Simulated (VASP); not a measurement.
# PtS (P4_2/mmc) in VASP: a series of runs

Aim: see how the results for PtS move with the level of theory and the settings. Levels: PBEsol, RPBE. Tasks: relaxation of cell and atoms.

Everything below comes from runs of VASP 6.6.1. Logs are shortened: lines on timing, memory, paths and dates and some standing lists are left out, and cuts for length are marked.

**1. The crystal as given**

Symmetry: P4_2/mmc, No. 131, tetragonal system. The conventional cell has a = 3.494 Å, b = 3.494 Å, c = 6.116 Å, α = 90.00°, β = 90.00°, γ = 90.00°. Around Pt (site symmetry mmm) lie 4 S at 2.32 Å. S (site symmetry -4m2) has 4 Pt at 2.32 Å as nearest neighbours.

The cell comes from a database or a generator and needn't be the stable form of this composition.

**2. Relaxation of cell and atoms, PBEsol**

Contents of INCAR:

```
SYSTEM = PtS
  PREC = Accurate
  ENCUT = 580
  EDIFF = 1E-7
  ISMEAR = 0
  SIGMA = 0.02
  LREAL = .False.
  LASPH = .True.
  NELM = 60
  ALGO = Normal
  ISIF = 3
  LWAVE = .False.
  LCHARG = .False.
  GGA = PS
  IBRION = 2
  NSW = 90
  EDIFFG = -0.005
```

Contents of KPOINTS:

```
regular mesh
0
Gamma
  10 10 6
  0 0 0
```

Contents of POSCAR:

```
PtS
1.0
    3.4944617300      0.0000000000      0.0000000000
    0.0000000000      3.4944617300      0.0000000000
    0.0000000000      0.0000000000      6.1162938900
Pt S
2 2
Direct
    0.5000000000      0.0000000000      0.5000000000
    0.0000000000      0.5000000000      0.0000000000
    0.0000000000      0.0000000000      0.7500000000
    0.0000000000      0.0000000000      0.2500000000
```

Potentials or basis: VASP PAW PBE potentials, release 64 (Pt, S).

Command:

```sh
cat potpaw_PBE.64/Pt/POTCAR potpaw_PBE.64/S/POTCAR > POTCAR
mpirun -np 1 vasp_std > vasp.out
```

OUTCAR:

```text
SYSTEM = PtS
   PREC = Accurate
   ENCUT = 580
   EDIFF = 1E-7
   ISMEAR = 0
   LREAL = .False.
   LASPH = .True.
   NELM = 60
   ISIF = 3
   GGA = PS
   IBRION = 2
   NSW = 90
   EDIFFG = -0.005

 ion  position               nearest neighbor table
   1  0.500  0.000  0.500-   3 2.32   4 2.32   3 2.32   4 2.32
   2  0.000  0.500  0.000-   3 2.32   4 2.32   3 2.32   4 2.32
   3  0.000  0.000  0.750-   1 2.32   2 2.32   2 2.32   1 2.32
   4  0.000  0.000  0.250-   1 2.32   2 2.32   2 2.32   1 2.32

  LATTYP: Found a simple tetragonal cell.
 ALAT       =     3.4944617300
 C/A-ratio  =     1.7502821214

  Lattice vectors:

 A1 = (   3.4944617300,   0.0000000000,   0.0000000000)
 A2 = (   0.0000000000,   3.4944617300,   0.0000000000)
 A3 = (   0.0000000000,   0.0000000000,   6.1162938900)

Analysis of symmetry for initial positions (statically):
=====================================================================
 Subroutine PRICEL returns:
 Original cell was already a primitive cell.

 Routine SETGRP: Setting up the symmetry group for a
 simple tetragonal supercell.

 Subroutine GETGRP returns: Found 16 space group operations
 (whereof  8 operations were pure point group operations)
 out of a pool of 16 trial point group operations.

The static configuration has the point symmetry D_2h.
 The point group associated with its full space group is D_4h.

Analysis of symmetry for dynamics (positions and initial velocities):
=====================================================================
 Subroutine PRICEL returns:
 Original cell was already a primitive cell.

 Routine SETGRP: Setting up the symmetry group for a
 simple tetragonal supercell.

 Subroutine GETGRP returns: Found 16 space group operations
 (whereof  8 operations were pure point group operations)
 out of a pool of 16 trial point group operations.

The dynamic configuration has the point symmetry D_2h.
 The point group associated with its full space group is D_4h.

 Subroutine INISYM returns: Found 16 space group operations
 (whereof  8 operations are pure point group operations),
 and found     1 'primitive' translations

----------------------------------------------------------------------------------------

                                     Primitive cell

  volume of cell :      74.6877

  direct lattice vectors                    reciprocal lattice vectors
     3.494461730  0.000000000  0.000000000     0.286167106  0.000000000  0.000000000
     0.000000000  3.494461730  0.000000000     0.000000000  0.286167106  0.000000000
     0.000000000  0.000000000  6.116293890     0.000000000  0.000000000  0.163497703

  length of vectors
     3.494461730  3.494461730  6.116293890     0.286167106  0.286167106  0.163497703

  position of ions in fractional coordinates (direct lattice)
     0.500000000  0.000000000  0.500000000
     0.000000000  0.500000000  0.000000000
     0.000000000  0.000000000  0.750000000
     0.000000000  0.000000000  0.250000000

  ion indices of the primitive-cell ions
   primitive index   ion index
                 1           1
                 2           2
                 3           3
                 4           4

----------------------------------------------------------------------------------------

 KPOINTS: regular mesh

Automatic generation of k-mesh.
 Grid dimensions read from file:
 generate k-points for:   10   10    6

 Generating k-lattice:

  Cartesian coordinates                     Fractional coordinates (reciprocal lattice)
     0.028616711  0.000000000  0.000000000     0.100000000  0.000000000  0.000000000
     0.000000000  0.028616711  0.000000000     0.000000000  0.100000000  0.000000000
     0.000000000  0.000000000  0.027249617     0.000000000  0.000000000  0.166666667

  Length of vectors
     0.028616711  0.028616711  0.027249617

  Shift w.r.t. Gamma in fractional coordinates (k-lattice)
     0.000000000  0.000000000  0.000000000

 Subroutine IBZKPT returns following result:
 ===========================================

 Found     84 irreducible k-points:

 Following reciprocal coordinates:
            Coordinates               Weight
  0.000000  0.000000  0.000000      1.000000
  0.100000  0.000000  0.000000      4.000000
  0.200000  0.000000  0.000000      4.000000
  0.300000  0.000000  0.000000      4.000000
  0.400000  0.000000  0.000000      4.000000
  0.500000  0.000000  0.000000      2.000000
[... 16 lines left out ...]
  0.100000  0.000000  0.166667      8.000000
  0.200000  0.000000  0.166667      8.000000
 [... further k-points ...]
   k-points           NKPTS =     84   k-points in BZ     NKDIM =     84   number of bands    NBANDS=     20
   number of dos      NEDOS =    301   number of ions     NIONS =      4
   total plane-waves  NPLWV =  37632
   dimension x,y,z NGX =    28 NGY =   28 NGZ =   48
   dimension x,y,z NGXF=    56 NGYF=   56 NGZF=   96
   ions per type =               2   2
   NGX,Y,Z   is equivalent  to a cutoff of  13.32, 13.32, 13.05 a.u.
   NGXF,Y,Z  is equivalent  to a cutoff of  26.64, 26.64, 26.09 a.u.
 SYSTEM =  PtS
   PREC   = accura    normal or accurate (medium, high low for compatibility)
   ISTART =      0    job   : 0-new  1-cont  2-samecut
   ICHARG =      2    charge: 1-file 2-atom 10-const
   ISPIN  =      1    spin polarized calculation?
   LNONCOLLINEAR =      F non collinear calculations
   LSORBIT =      F    spin-orbit coupling
   LASPH  =      T    aspherical Exc in radial PAW
   ENCUT  =  580.0 eV  42.63 Ry    6.53 a.u.   6.86  6.86 12.01*2*pi/ulx,y,z
   NELM   =     60;   NELMIN=  2; NELMDL= -5     # of ELM steps
   EDIFF  = 0.1E-06   stopping-criterion for ELM
   LREAL  =      F    real-space projection
   EDIFFG = -.5E-02   stopping-criterion for IOM
   NSW    =     90    number of steps for IOM
   IBRION =      2    ionic relax: 0-MD 1-quasi-New 2-CG
   NFREE  =      1    steps in history (QN), initial steepest desc. (CG)
   ISIF   =      3    stress and relaxation
   ISYM   =      2    0-nonsym 1-usesym 2-fastsym
   POTIM  = 0.5000    time-step for ionic-motion
   TEBEG  =    0.0;   TEEND  =   0.0 temperature during run
   PSTRESS=    0.0 pullay stress
   NELECT =      32.0000    total number of electrons
   NUPDOWN=      -1.0000    fix difference up-down
   EMIN   =  10.00;   EMAX   =-10.00  energy-range for DOS
   EFERMI =   0.00;   METHOD = LEGACY
   ISMEAR =     0;   SIGMA  =   0.02  broadening in eV -4-tet -1-fermi 0-gaus
   EFERMI_NEDOS =   21; number of points for ismear=-14 and -15
   IALGO  =     38    algorithm
   IMIX   =      4    mixing-type and parameters
     AMIX     =   0.40;   BMIX     =  1.00
     AMIX_MAG =   1.60;   BMIX_MAG =  1.00
  volume/ion in A,a.u.               =      18.67       126.00
  Fermi-wavevector in a.u.,A,eV,Ry     =   1.234171  2.332244 20.724081  1.523177
  Thomas-Fermi vector in A             =   2.368871
   LORBIT       =      0    0 simple, 1 ext, 2 COOP (PROOUT), +10 PAW based schemes
   GGA     = PS    functional components
   LHFCALC =     F    Hartree Fock is set to
   AEXX    =    0.0000 exact exchange contribution
   IVDW    =     0    specifies the selected vdW correction
   LEPSILON=     F    determine dielectric tensor
   LRPA    =     F    only Hartree local field effects (RPA)
 conjugate gradient relaxation of ions
 non-spin polarized calculation
 Gauss-broadening in eV      SIGMA  =   0.02
  energy-cutoff  :      580.00
  volume of cell :       74.69
 maximum number of plane-waves:      2408
 NGX is ok and might be reduce to    28
   NGX = 13   NGY = 13   NGZ = 25

--------------------------------------- Ionic step        1  -------------------------------------------

 number of electron      32.0000005 magnetization

 Free energy of the ion-electron system (eV)
  ---------------------------------------------------
  ext. energy  EPLUGINS =         0.00000000
  ---------------------------------------------------
  free energy    TOTEN  =       -24.47001070 eV

  energy without entropy =      -24.47001070  energy(sigma->0) =      -24.47001070

------------------------ aborting loop because EDIFF is reached ----------------------------------------

  FORCE on cell =-STRESS in cart. coord.  units (eV):
  Direction    XX          YY          ZZ          XY          YZ          ZX
  --------------------------------------------------------------------------------------
  -------------------------------------------------------------------------------------
  Total       -1.2147389     -1.2147389     -1.8787829      0.0000000      0.0000000      0.0000000
  in kB      -26.0582102    -26.0582102    -40.3030829      0.0000000      0.0000000      0.0000000
  external PRESSURE =     -30.8065011 kB  Pullay stress =       0.0000000 kB
[... 213 lines left out ...]
  energy  without entropy=      -24.4847404226  energy(sigma->0) =      -24.48474042

--------------------------------------- Ionic step        7  -------------------------------------------

 number of electron      32.0000006 magnetization

 Free energy of the ion-electron system (eV)
  ---------------------------------------------------
  ext. energy  EPLUGINS =         0.00000000
  ---------------------------------------------------
  free energy    TOTEN  =       -24.48474840 eV

  energy without entropy =      -24.48474840  energy(sigma->0) =      -24.48474840

 E-fermi :   6.9297     XC(G=0): -11.1348

 val. band max:        6.8388460972   @ k =   0.5000   0.5000   0.0000
 cond. band min:       7.2947631836   @ k =   0.5000   0.5000   0.0000
 fundamental gap:      0.4559170865
 Fermi energy:         6.9296805945

 k-point     1 :       0.0000    0.0000    0.0000
  band No.  band energies     occupation
      1      -8.7262      2.00000
      2      -6.4708      2.00000
      3      -2.2008      2.00000
      4       0.4114      2.00000
      5       0.4114      2.00000
      6       2.4118      2.00000
[... 12 lines left out ...]
     19      10.5579      0.00000
[... 513 lines left out ...]
      4       0.4864      2.00000
      5       0.6026      2.00000
      6       1.5929      2.00000
[... 12 lines left out ...]
     19      11.5074      0.00000
     20      12.0817      0.00000

 [... further k-points ...]

------------------------ aborting loop because EDIFF is reached ----------------------------------------

  FORCE on cell =-STRESS in cart. coord.  units (eV):
  Direction    XX          YY          ZZ          XY          YZ          ZX
  --------------------------------------------------------------------------------------
  -------------------------------------------------------------------------------------
  Total        0.0004855      0.0004855      0.0011101     -0.0000000      0.0000000      0.0000000
  in kB        0.0106225      0.0106225      0.0242862     -0.0000000      0.0000000      0.0000000
  external PRESSURE =       0.0151771 kB  Pullay stress =       0.0000000 kB
[... 19 lines left out ...]
  FREE ENERGIE OF THE ION-ELECTRON SYSTEM (eV)
  ---------------------------------------------------
  free  energy   TOTEN  =       -24.4847483993 eV

  energy  without entropy=      -24.4847483993  energy(sigma->0) =      -24.48474840

 reached required accuracy - stopping structural energy minimisation
```

Run time: 4.2 min. Hardware: 1 thread of Intel Xeon Platinum 8488C (Sapphire Rapids), shared host; peak memory 0.28 GiB.

Results:

- Free energy: -24.4847 eV
- Relaxed volume: 18.31 Å³/atom
- Relaxed cell: a = 3.474 Å, b = 3.474 Å, c = 6.068 Å, α = 90.00°, β = 90.00°, γ = 90.00°
- Space group after relaxing (to 0.05 Å): P4_2/mmc (No. 131)
- Energy gained by relaxing: 3.7 meV/atom
- Ionic steps: 7
- Pressure after relaxing: 0.0 GPa
- Band gap on the k mesh: 0.46 eV, direct

Step by step:
```csv
step,energy change (eV),largest force (eV/Å),pressure (GPa),volume (Å³)
1,0.0000,0.0000,-3.08,74.69
2,0.0306,0.0000,5.99,70.87
3,-0.0147,0.0000,-0.05,73.27
4,-0.0147,0.0000,0.02,73.24
5,-0.0147,0.0000,-0.05,73.27
6,-0.0147,0.0000,-0.05,73.26
7,-0.0147,0.0000,0.00,73.23
```

Final structure:
```
Pt S
1.0
     3.47388    0.00000    0.00000
     0.00000    3.47388    0.00000
     0.00000    0.00000    6.06830
Pt S
2 2
Direct
  0.50000 0.00000 0.50000
  0.00000 0.50000 0.00000
  0.00000 0.00000 0.75000
  0.00000 0.00000 0.25000
```

Caveat: the PAW data sets were made with another functional, which shifts forces and pressure a little; spin-orbit coupling is left out, which moves the levels of the heavy elements. PBEsol gaps usually lie below the measured ones, often by a third to a half.

**3. Relaxation of cell and atoms, RPBE**

Changes to INCAR since step 2:

```diff
@@ -2,3 +2,3 @@
   PREC = Accurate
-  ENCUT = 580
+  ENCUT = 600
   EDIFF = 1E-7
@@ -13,3 +13,3 @@
   LCHARG = .False.
-  GGA = PS
+  GGA = RP
   IBRION = 2
```

KPOINTS is that of step 2.

POSCAR is that of step 2.

Potentials or basis: VASP PAW PBE potentials, release 64 (Pt, S).

Command:

```sh
cat potpaw_PBE.64/Pt/POTCAR potpaw_PBE.64/S/POTCAR > POTCAR
mpirun -np 1 vasp_std > vasp.out
```

OUTCAR:

```text
SYSTEM = PtS
   PREC = Accurate
   ENCUT = 600
   EDIFF = 1E-7
   ISMEAR = 0
   LREAL = .False.
   LASPH = .True.
   NELM = 60
   ISIF = 3
   GGA = RP
   IBRION = 2
   NSW = 90
   EDIFFG = -0.005

 ion  position               nearest neighbor table
   1  0.500  0.000  0.500-   3 2.32   4 2.32   3 2.32   4 2.32
   2  0.000  0.500  0.000-   3 2.32   4 2.32   3 2.32   4 2.32
   3  0.000  0.000  0.750-   1 2.32   2 2.32   2 2.32   1 2.32
   4  0.000  0.000  0.250-   1 2.32   2 2.32   2 2.32   1 2.32

  LATTYP: Found a simple tetragonal cell.
 ALAT       =     3.4944617300
 C/A-ratio  =     1.7502821214

  Lattice vectors:

 A1 = (   3.4944617300,   0.0000000000,   0.0000000000)
 A2 = (   0.0000000000,   3.4944617300,   0.0000000000)
 A3 = (   0.0000000000,   0.0000000000,   6.1162938900)

[... 493 lines left out ...]
  ---------------------------------------------------
  free energy    TOTEN  =       -20.26066663 eV

  energy without entropy =      -20.26066663  energy(sigma->0) =      -20.26066663

 E-fermi :   6.3648     XC(G=0): -10.4651

 val. band max:        6.2266867151   @ k =   0.5000   0.5000   0.0000
 cond. band min:       6.5504603630   @ k =   0.5000   0.5000   0.0000
 fundamental gap:      0.3237736479
 Fermi energy:         6.3647736163

 k-point     1 :       0.0000    0.0000    0.0000
  band No.  band energies     occupation
      1      -8.8816      2.00000
      2      -6.8370      2.00000
      3      -2.2101      2.00000
      4       0.2312      2.00000
      5       0.2312      2.00000
      6       2.3032      2.00000
[... 541 lines left out ...]
     19      10.6956      0.00000
     20      11.4170      0.00000

 [... further k-points ...]

------------------------ aborting loop because EDIFF is reached ----------------------------------------

  FORCE on cell =-STRESS in cart. coord.  units (eV):
  Direction    XX          YY          ZZ          XY          YZ          ZX
  --------------------------------------------------------------------------------------
  -------------------------------------------------------------------------------------
  Total        0.0093670      0.0093670     -0.0063410      0.0000000      0.0000000      0.0000000
  in kB        0.1929984      0.1929984     -0.1306497      0.0000000      0.0000000      0.0000000
  external PRESSURE =       0.0851157 kB  Pullay stress =       0.0000000 kB
[... 19 lines left out ...]
  FREE ENERGIE OF THE ION-ELECTRON SYSTEM (eV)
  ---------------------------------------------------
  free  energy   TOTEN  =       -20.2606666338 eV

  energy  without entropy=      -20.2606666338  energy(sigma->0) =      -20.26066663

 reached required accuracy - stopping structural energy minimisation
```

CONTCAR:

```text
PtS
   1.00000000000000
     3.5633059774980613   -0.0000000000000000    0.0000000000000000
     0.0000000000000000    3.5633059774980613    0.0000000000000000
     0.0000000000000000    0.0000000000000000    6.1242227633899065
  Pt              S
     2     2
Direct
     0.5000000000000000    0.0000000000000000    0.5000000000000000
     0.0000000000000000    0.5000000000000000    0.0000000000000000
     0.0000000000000000    0.0000000000000000    0.7500000000000000
     0.0000000000000000    0.0000000000000000    0.2500000000000000

  0.00000000E+00  0.00000000E+00  0.00000000E+00
  0.00000000E+00  0.00000000E+00  0.00000000E+00
  0.00000000E+00  0.00000000E+00  0.00000000E+00
  0.00000000E+00  0.00000000E+00  0.00000000E+00
```

Run time: 6.5 min. Hardware: 1 thread of Intel Xeon Platinum 8488C (Sapphire Rapids), shared host; peak memory 0.3 GiB.

What came out:

| Property | Result |
| --- | --- |
| Free energy | -20.2607 eV |
| Relaxed volume | 19.44 Å³/atom |
| Relaxed cell | a = 3.563 Å, b = 3.563 Å, c = 6.124 Å, α = 90.00°, β = 90.00°, γ = 90.00° |
| Space group after relaxing (to 0.05 Å) | P4_2/mmc (No. 131) |
| Energy gained by relaxing | 11.8 meV/atom |
| Ionic steps | 9 |
| Pressure after relaxing | 0.0 GPa |
| Band gap on the k mesh | 0.32 eV, direct |

Step by step:
| step | energy change (eV) | largest force (eV/Å) | pressure (GPa) | volume (Å³) |
| --- | --- | --- | --- | --- |
| 1 | 0.0000 | 0.0000 | 5.07 | 74.69 |
| 2 | 0.0281 | 0.0000 | -5.52 | 81.25 |
| 3 | -0.0414 | 0.0000 | -0.05 | 77.44 |
| 4 | -0.0414 | 0.0000 | 0.04 | 77.38 |
| 5 | -0.0460 | 0.0000 | 0.05 | 77.58 |
| 6 | -0.0472 | 0.0000 | 0.06 | 77.74 |
| 7 | -0.0472 | 0.0000 | 0.06 | 77.73 |
| 8 | -0.0472 | 0.0000 | -0.08 | 77.81 |
| 9 | -0.0472 | 0.0000 | 0.01 | 77.76 |

Final structure:
```
CELL_PARAMETERS angstrom
3.56331 0.00000 0.00000
0.00000 3.56331 0.00000
0.00000 0.00000 6.12422
ATOMIC_POSITIONS crystal
Pt 0.50000 0.00000 0.50000
Pt 0.00000 0.50000 0.00000
S 0.00000 0.00000 0.75000
S 0.00000 0.00000 0.25000
```

Levels at points of the mesh, in eV from the valence-band top:
```tsv
k point	band 13	band 14	band 15	band 16	band 17	band 18	band 19	band 20
(0.00, 0.00, 0.00)	-1.96	-1.68	-1.64	-1.26	3.29	3.29	3.48	5.43
(0.50, 0.00, 0.00)	-1.91	-0.84	-0.38	-0.36	1.72	2.57	2.66	4.99
(0.50, 0.50, 0.00)	-2.21	-1.68	0.00	0.00	0.32	1.67	3.98	5.80
(0.00, 0.00, 0.50)	-1.84	-1.84	-0.34	-0.34	1.49	1.49	5.52	5.52
(0.50, 0.00, 0.50)	-2.06	-1.70	-1.59	-0.47	1.90	3.32	4.12	5.58
(0.50, 0.50, 0.50)	-0.98	-0.98	-0.19	-0.19	1.53	1.53	3.62	3.62
```

Caveat: the PAW data sets were made with another functional, which shifts forces and pressure a little; spin-orbit coupling is left out, which moves the levels of the heavy elements. As with any semilocal functional, this RPBE gap is likely too small.
